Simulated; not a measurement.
The system is K.

```
CELL_PARAMETERS angstrom
8.63061 0.00000 0.00000
6.37087 5.82233 0.00000
-7.50074 -2.91116 3.12274
ATOMIC_POSITIONS crystal
K 0.49620 0.50043 0.99772
K 0.24614 0.75338 0.49865
```

This isn't the form of K at room conditions, which is bcc.

The cell isn't the ideal one: atoms moved at random, drawn with an rms of 0.02 Å.

```yaml
Program: an electronic-structure code
Task: relaxation of cell and atoms
Functional: RPBE
Dispersion: D3(BJ)+ATM
Potentials_or_basis: SSSP precision PAW
Cutoff: 816 eV
Density_cutoff: 8163 eV
k_mesh: 5 × 5 × 7
Occupations: fermi-dirac, width 0.15 eV
Spin: no spin polarisation
```

At the start: volume 78.46 Å³/atom.

Task: Where does the relaxation end?

Result: Over 18 steps the energy falls by 366.2 meV/atom and the volume is 35.82 Å³/atom (-54.3 %); space group I4/mmm (No. 139, to 0.05 Å).

Step by step:
| step | energy change (eV) | largest force (eV/Å) | volume (Å³) |
| --- | --- | --- | --- |
| 1 | 0.0000 | 0.0009 | 156.92 |
| 2 | -0.0559 | 0.0011 | 149.82 |
| 3 | -0.2261 | 0.0018 | 129.51 |
| 4 | -0.3933 | 0.0022 | 110.87 |
| 5 | -0.5342 | 0.0019 | 94.23 |
| 6 | -0.6096 | 0.0039 | 80.05 |
| 7 | -0.6151 | 0.0097 | 78.67 |
| 8 | -0.6269 | 0.0669 | 75.35 |
| 9 | -0.6443 | 0.1355 | 74.32 |
| 10 | -0.6779 | 0.0513 | 74.25 |
| 11 | -0.7044 | 0.0315 | 71.66 |
| 12 | -0.7194 | 0.0201 | 71.85 |
| 13 | -0.7222 | 0.0804 | 71.74 |
| 14 | -0.7350 | 0.0071 | 72.40 |
| 15 | -0.7379 | 0.0356 | 71.17 |
| 16 | -0.7380 | 0.0196 | 71.55 |
| 17 | -0.7389 | 0.0027 | 71.64 |
| 18 | -0.7325 | 0.0027 | 71.64 |

Final structure:
```
K
1.0
     6.21956   -0.40440   -1.46800
     4.31829    4.48956   -1.46544
    -5.80008   -2.24736    4.02922
K
2
Direct
  0.37168 0.62613 0.99797
  0.37066 0.62767 0.49840
```

Caveat: the potentials were made for another functional, which shifts forces and pressure; the volume moved by over 15 %; pairwise dispersion overbinds metals, which lowers pressure and volume.

The run behind this (2 atoms in its input) took 4.3 min on 2 threads of Arm Neoverse V1. The host was shared, so the time is rough. The program was a development build.
